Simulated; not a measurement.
# AlGaP2 (P-4m2): reference runs

Reference runs on AlGaP2: the cell as given and a disturbed copy.

All numbers are computed with an electronic-structure code; they aren't measurements. Logs are shortened: lines on timing, memory, paths and dates and some standing lists are left out, and cuts for length are marked.

## (1) The structure

The structure is tetragonal, space group P-4m2 (No. 115). The conventional cell has a = 3.865 Å, b = 3.865 Å, c = 5.456 Å, α = 90.00°, β = 90.00°, γ = 90.00°. Around Ga (site symmetry -4m2) lie 4 P at 2.37 Å. P (site symmetry 2mm) has 2 Al at 2.36 Å and 2 Ga at 2.37 Å as nearest neighbours. Around Al (site symmetry -4m2) lie 4 P at 2.36 Å.

The cell comes from a database or a generator and needn't be the stable form of this composition.

## (2) Single point, PBE

input.yaml reads:

```yaml
crystal:
  lattice:
    - [3.86549234, 0.0, 0.0]
    - [0.0, 3.86549234, 0.0]
    - [0.0, 0.0, 5.45560781]
  atoms:
    - { symbol: Ga, position: [0.0, 0.0, 0.0] }
    - { symbol: P, position: [0.5, 0.0, 0.7496088] }
    - { symbol: P, position: [0.0, 0.5, 0.2503912] }
    - { symbol: Al, position: [0.5, 0.5, 0.5] }
hamiltonian:
  xc: pbe
  pseudopotentials: { kind: paw }
kpoints:
  mp_grid: { grid: [7, 7, 5] }
scf:
  occupations: { method: fermi_dirac, width: 0.05 }
output:
  forces: true
  stress: true
  eigenvalues: true
  write_density: true
  write_potential: true
  elf: true
  volumetric_format: npy
```

Potentials or basis: built-in PAW.

Launch:

```
dft run input.yaml --threads 2 --pin off --max-ram 5120MiB --backend cpu --events-out ev --progress --plain --runs-dir out
```

Log:

```text
Warning: RAYON_NUM_THREADS=2 ignored (pool sized by the plan → 2); use --threads N
Engine: dft, x86_64-unknown-linux-gnu
Pseudopotentials: kind: paw
Pseudopotential: Ga, paw, valence charge 13, recommended cutoff 420 eV (normal), Ga.paw
Pseudopotential: P, paw, valence charge 5, recommended cutoff 420 eV (normal), P.paw
Pseudopotential: Al, paw, valence charge 3, recommended cutoff 420 eV (normal), Al.paw
Functional definition: PBE
  parameter kappa = 0.804
  parameter beta = 0.06672455060314922
  exchange = pbe_x(kappa = kappa, mu = beta*pi^2/3)
  correlation = pbe_c(beta = beta)
Crystal: 4 atoms, lattice volume = 81.518 Å³
Basis set: ecut = 420 eV, 1611 PW (Γ), exchange–correlation on 54×54×80 points (8 copies of the dense FFT grid, shifted against one another)
Bands: 17, of which v1, the nominal top of the filled ones, is band 13 counted from 1 (12 counted from 0)
Symmetry: 8 space group operations
Space group: P-4m2 (ITA 115), of the structure as read, at distance tolerance 4.3e-5 Å
k-points: 30 of 245 (time reversal used)
Non-local potential: Ga, projectors of the file, l = 0: 2, l = 1: 2, l = 2: 3, l = 3: 1
Non-local potential: P, projectors of the file, l = 0: 2, l = 1: 2, l = 2: 2
Non-local potential: Al, projectors of the file, l = 0: 2, l = 1: 2, l = 2: 1
PAW form: soft (Blöchl's): semilocal exchange-correlation on the pseudo side does not see the compensation charge
PAW one-centre angular grid: Ga, 590 points (default); XC on 64 Gauss nodes
PAW one-centre angular grid: P, 110 points (default); XC on 64 Gauss nodes
PAW one-centre angular grid: Al, 110 points (default); XC on 64 Gauss nodes
Initial density: superposition of atomic densities (neutral atoms: chi_scale 0, normalization atom), corrected by the library's trained network
Initial wavefunctions: pseudopotential atomic-orbital guess
Functional: x = pbe(κ = 0.804, μ = 0.2195149727645171), c = pbe(β = 0.06672455060314922)
SCF iter   1: F=—  HF=-5833.978876 eV  |F-HF|=—  |Δ(HF+E_count)|=         —  Δρ=1.40e-3  dr2=2.71e-3  ethr=1.77e-3  ⟨swp⟩=7.0  Hψ=3189  notcnv=0
preconditioner: auto → none  [insulator: Δε(μ)=1.617 eV  Ē_g=12.244 eV  σ=0.050 eV  W_gap=1.00  n_scr=14 (ndim 8)  ℏωp=21.0 eV  f_vac=0.000  D(μ)=0.00/eV (n_scr^D=0)  ε∞_Penn≈3.9]
SCF iter   2: F=—  HF=-5833.976322 eV  |F-HF|=—  |Δ(HF+E_count)|=   2.55e-3  Δρ=7.96e-4  dr2=3.91e-4  ethr=1.04e-5  ⟨swp⟩=2.9  Hψ=1230  notcnv=0
SCF iter   3: F=—  HF=-5833.976252 eV  |F-HF|=—  |Δ(HF+E_count)|=   7.00e-5  Δρ=2.53e-4  dr2=4.14e-5  ethr=1.50e-6  ⟨swp⟩=2.0  Hψ=901  notcnv=0
SCF iter   4: F=—  HF=-5833.976235 eV  |F-HF|=—  |Δ(HF+E_count)|=   1.73e-5  Δρ=1.04e-4  dr2=8.05e-6  ethr=1.59e-7  ⟨swp⟩=2.8  Hψ=937  notcnv=0
SCF iter   5: F=—  HF=-5833.976242 eV  |F-HF|=—  |Δ(HF+E_count)|=   7.29e-6  Δρ=2.93e-5  dr2=1.15e-6  ethr=3.10e-8  ⟨swp⟩=3.0  Hψ=916  notcnv=0
SCF iter   6: F=—  HF=-5833.976242 eV  |F-HF|=—  |Δ(HF+E_count)|=   5.98e-8  Δρ=1.36e-5  dr2=1.04e-7  ethr=4.43e-9  ⟨swp⟩=2.0  Hψ=877  notcnv=0
SCF iter   7: F=-5833.976243 eV  HF=-5833.976243 eV  |F-HF|=6.84e-9  |Δ(HF+E_count)|=   1.24e-7  Δρ=3.42e-6  dr2=7.08e-9  ethr=3.85e-10  ⟨swp⟩=11.1  Hψ=3964  notcnv=0
SCF 1 converged in 7 iterations: F = -5833.976243 eV  dr2 = 7.08e-9
SCF converged after 7 iterations
Free energy (F): -5833.976243 eV
Harris-Foulkes:  -5833.976243 eV  (|F-HF|=6.84e-9)
Internal energy: -5833.976243 eV  (E = F + TS)
E sigma→0 (E₀):  -5833.976243 eV
Fermi energy:    6.817844 eV
--- Per-component energies (eV) ---
  E_band       = -62.584004
  E_kinetic    = 279.990328
  E_local      = -2585.245660  (includes V_loc(G=0)·N_el)
  E_nonlocal   = 503.653191
  E_hartree    = 1189.351697
  E_xc         = -232.211948
  E_vxc        = -208.949050  (∫ρ·V_xc dr)
  E_paw        = -3595.519141  (= ΣΔE_a)
  E_vpaw       = -430.740012  (= ΣTr[D̂ρ^β])
  E_aug_tail   = -0.000106  (compensation charges beyond the density's cutoff)
  E_ewald      = -1393.994603
  E_smearing   = -0.000000  (= −TS)
  E_closure    = 0.000000  (closes the sum)
  Σ components = -5833.976243   (vs F -5833.976243, Δ=0.00e0)
--- Forces (eV/Å), atoms counted from 1 ---
  atom   1  Ga    -0.00000000     0.00000000     0.00000000
  atom   2  P      0.00000000     0.00000000    -0.05197097
  atom   3  P      0.00000000     0.00000000     0.05197097
  atom   4  Al    -0.00000000     0.00000000     0.00000000
  max |Σ_I F_I| component: 6.94e-17 eV/Å
--- Stress (GPa, compression-positive) ---
        2.051831       0.000000      -0.000000
        0.000000       2.051831       0.000000
       -0.000000       0.000000       2.084372
  P = ⅓ Tr σ = 2.0627 GPa (20.627 kbar)
--- Band table (eV; the first three rows and the last of 30) ---
  k-point 0: bands = ["-8.3619", "-8.2747", "-8.2747", "-8.2272", "-8.1967", "-5.9645", "-3.3133", "0.0156", "3.6257", "3.6257", "5.9666", "6.0085", "6.0085", "7.6961", "7.8663", "8.8420", "10.2321"]
  k-point 1: bands = ["-8.3636", "-8.2749", "-8.2749", "-8.2266", "-8.1967", "-5.8093", "-3.7669", "0.6381", "3.7754", "3.7754", "5.0759", "5.6340", "5.6340", "7.7033", "8.4524", "9.5440", "9.8408"]
  k-point 2: bands = ["-8.3663", "-8.2752", "-8.2752", "-8.2257", "-8.1967", "-5.3767", "-4.5599", "1.9089", "3.6188", "4.1997", "4.1997", "4.9152", "4.9152", "8.1187", "8.9416", "9.4087", "10.2959"]
  k-point 29: bands = ["-8.3354", "-8.3326", "-8.2456", "-8.2253", "-8.2027", "-3.4258", "-3.3235", "-0.1675", "0.8655", "2.3923", "2.6715", "3.3484", "3.5461", "9.3721", "10.0461", "10.7059", "11.4244"]
```

Wall time 4.4 s (2 threads of Intel Xeon at 2.70GHz, shared host); peak memory 0.41 GiB.

Results:

```yaml
Free_energy: -5833.9762 eV
Pressure: 2.1 GPa
Largest_force: 0.052 eV/Å
Band_gap_on_the_k_mesh: 1.63 eV, indirect (least direct gap 1.69 eV)
```

Forces on the atoms (eV/Å):
```
Ga   0.000  0.000  0.000
P    0.000  0.000 -0.052
P    0.000  0.000  0.052
Al   0.000  0.000  0.000
```

Caveat: odd divisions of the mesh miss points on the zone boundary, where band edges often lie, so the gap on the mesh can be too wide. A k mesh can miss the band edges.

## (3) Single point, PBE (atoms moved at random, drawn with an rms of 0.05 Å)

input.yaml reads:

```yaml
crystal:
  lattice:
    - [3.86549234, 0.0, 0.0]
    - [0.0, 3.86549234, 0.0]
    - [0.0, 0.0, 5.45560781]
  atoms:
    - { symbol: Ga, position: [0.007103, 0.007978, 0.00707] }
    - { symbol: P, position: [0.498662, -0.012346, 0.749749] }
    - { symbol: P, position: [-0.00444, 0.507853, 0.252238] }
    - { symbol: Al, position: [0.505001, 0.506357, 0.498852] }
hamiltonian:
  xc: pbe
  pseudopotentials: { kind: paw }
kpoints:
  mp_grid: { grid: [7, 7, 5] }
scf:
  occupations: { method: fermi_dirac, width: 0.05 }
output:
  forces: true
  stress: true
  eigenvalues: true
```

Potentials or basis: built-in PAW.

Launch:

```
dft run input.yaml --threads 2 --pin off --max-ram 5120MiB --backend cpu --events-out ev --progress --plain --runs-dir out
```

Log:

```text
Warning: RAYON_NUM_THREADS=2 ignored (pool sized by the plan → 2); use --threads N
[... 10 set-up lines as earlier in the session ...]
Crystal: 4 atoms, lattice volume = 81.518 Å³
Basis set: ecut = 420 eV, 1611 PW (Γ), exchange–correlation on 54×54×80 points (8 copies of the dense FFT grid, shifted against one another)
Bands: 17, of which v1, the nominal top of the filled ones, is band 13 counted from 1 (12 counted from 0)
Symmetry: 1 space group operations
Space group: P1 (ITA 1), of the structure as read, at distance tolerance 4.3e-5 Å
k-points: 123 of 245 (time reversal used)
[... 10 set-up lines as earlier in the session ...]
SCF iter   1: F=—  HF=-5833.928169 eV  |F-HF|=—  |Δ(HF+E_count)|=         —  Δρ=1.38e-3  dr2=2.64e-3  ethr=1.77e-3  ⟨swp⟩=6.8  Hψ=13104  notcnv=0
preconditioner: auto → none  [insulator: Δε(μ)=1.447 eV  Ē_g=12.235 eV  σ=0.050 eV  W_gap=1.00  n_scr=14 (ndim 8)  ℏωp=21.0 eV  f_vac=0.000  D(μ)=0.00/eV (n_scr^D=0)  ε∞_Penn≈3.9]
SCF iter   2: F=—  HF=-5833.925623 eV  |F-HF|=—  |Δ(HF+E_count)|=   2.55e-3  Δρ=7.92e-4  dr2=3.85e-4  ethr=1.02e-5  ⟨swp⟩=2.9  Hψ=5093  notcnv=0
SCF iter   3: F=—  HF=-5833.925554 eV  |F-HF|=—  |Δ(HF+E_count)|=   6.88e-5  Δρ=2.54e-4  dr2=4.06e-5  ethr=1.48e-6  ⟨swp⟩=2.0  Hψ=3684  notcnv=0
SCF iter   4: F=—  HF=-5833.925561 eV  |F-HF|=—  |Δ(HF+E_count)|=   7.66e-6  Δρ=1.03e-4  dr2=7.84e-6  ethr=1.56e-7  ⟨swp⟩=3.0  Hψ=4051  notcnv=0
SCF iter   5: F=—  HF=-5833.925569 eV  |F-HF|=—  |Δ(HF+E_count)|=   7.19e-6  Δρ=2.92e-5  dr2=1.12e-6  ethr=3.01e-8  ⟨swp⟩=3.0  Hψ=3719  notcnv=0
SCF iter   6: F=—  HF=-5833.925569 eV  |F-HF|=—  |Δ(HF+E_count)|=   5.01e-8  Δρ=1.34e-5  dr2=1.02e-7  ethr=4.33e-9  ⟨swp⟩=2.0  Hψ=3661  notcnv=0
SCF iter   7: F=-5833.925569 eV  HF=-5833.925569 eV  |F-HF|=5.04e-9  |Δ(HF+E_count)|=   1.17e-7  Δρ=3.23e-6  dr2=6.58e-9  ethr=3.85e-10  ⟨swp⟩=6.6  Hψ=10646  notcnv=0
SCF 1 converged in 7 iterations: F = -5833.925569 eV  dr2 = 6.58e-9
SCF converged after 7 iterations
Free energy (F): -5833.925569 eV
Harris-Foulkes:  -5833.925569 eV  (|F-HF|=5.04e-9)
Internal energy: -5833.925569 eV  (E = F + TS)
E sigma→0 (E₀):  -5833.925569 eV
Entropy (-TS):   -0.000000 eV (-0.000 meV/atom)
Fermi energy:    6.823700 eV
--- Per-component energies (eV) ---
  E_band       = -62.696579
  E_kinetic    = 280.044121
  E_local      = -2583.132664  (includes V_loc(G=0)·N_el)
  E_nonlocal   = 503.714127
  E_hartree    = 1188.204438
  E_xc         = -232.212202
  E_vxc        = -208.945397  (∫ρ·V_xc dr)
  E_paw        = -3595.555660  (= ΣΔE_a)
  E_vpaw       = -430.788945  (= ΣTr[D̂ρ^β])
  E_aug_tail   = -0.000108  (compensation charges beyond the density's cutoff)
  E_ewald      = -1394.987621
  E_smearing   = -0.000000  (= −TS)
  E_closure    = -0.000000  (closes the sum)
  Σ components = -5833.925569   (vs F -5833.925569, Δ=0.00e0)
--- Forces (eV/Å), atoms counted from 1 ---
  atom   1  Ga    -0.28249722    -0.08420155    -0.44960583
  atom   2  P      0.26960797     0.81420058     0.17377199
  atom   3  P      0.40891139    -0.05480185     0.06375486
  atom   4  Al    -0.39601939    -0.67519805     0.21208156
  max |Σ_I F_I| component: 2.76e-6 eV/Å
--- Stress (GPa, compression-positive) ---
        1.866423      -0.035237      -1.089056
       -0.035239       2.532331       1.141773
       -1.089057       1.141771       2.278822
  P = ⅓ Tr σ = 2.2259 GPa (22.259 kbar)
--- Band table (eV; the first three rows and the last of 123) ---
  k-point 0: bands = ["-8.3691", "-8.2867", "-8.2770", "-8.2344", "-8.2053", "-5.9687", "-3.3161", "0.0048", "3.6195", "3.6277", "5.8448", "5.9987", "6.1171", "7.6930", "7.8731", "8.8343", "10.1688"]
  k-point 1: bands = ["-8.3709", "-8.2869", "-8.2772", "-8.2338", "-8.2053", "-5.8139", "-3.7695", "0.6262", "3.7685", "3.7754", "5.0399", "5.6148", "5.6852", "7.6976", "8.4393", "9.5332", "9.8431"]
  k-point 2: bands = ["-8.3736", "-8.2873", "-8.2775", "-8.2328", "-8.2053", "-5.3834", "-4.5605", "1.8915", "3.6007", "4.1813", "4.1997", "4.8981", "4.9727", "8.1042", "8.9259", "9.4063", "10.2830"]
  k-point 122: bands = ["-8.3403", "-8.3242", "-8.2822", "-8.2204", "-8.2165", "-4.4509", "-3.7617", "0.3531", "1.1214", "3.1476", "4.0679", "4.2801", "4.5769", "8.9970", "9.6320", "10.5613", "10.8454"]
```

It took 11 s on 2 threads of Intel Xeon at 2.70GHz, shared host; peak memory 0.51 GiB.

What came out:

```yaml
Free_energy: -5833.9256 eV
Pressure: 2.2 GPa
Largest_force: 0.875 eV/Å
Band_gap_on_the_k_mesh: 1.46 eV, indirect (least direct gap 1.58 eV)
```

Forces on the atoms (eV/Å):
```
Ga  -0.282 -0.084 -0.450
P    0.270  0.814  0.174
P    0.409 -0.055  0.064
Al  -0.396 -0.675  0.212
```

Stress tensor (GPa, compression positive):
```
 1.87 -0.04 -1.09
-0.04  2.53  1.14
-1.09  1.14  2.28
```

Levels at points of the mesh, in eV from the valence-band top:
```
           k point  band 11  band 12  band 13  band 14  band 15  band 16
(0.00, 0.00, 0.00)    -0.27    -0.12     0.00     1.58     1.76     2.72
```

Caveat: odd divisions of the mesh miss points on the zone boundary, where band edges often lie, so the gap on the mesh can be too wide. A k mesh can miss the band edges.
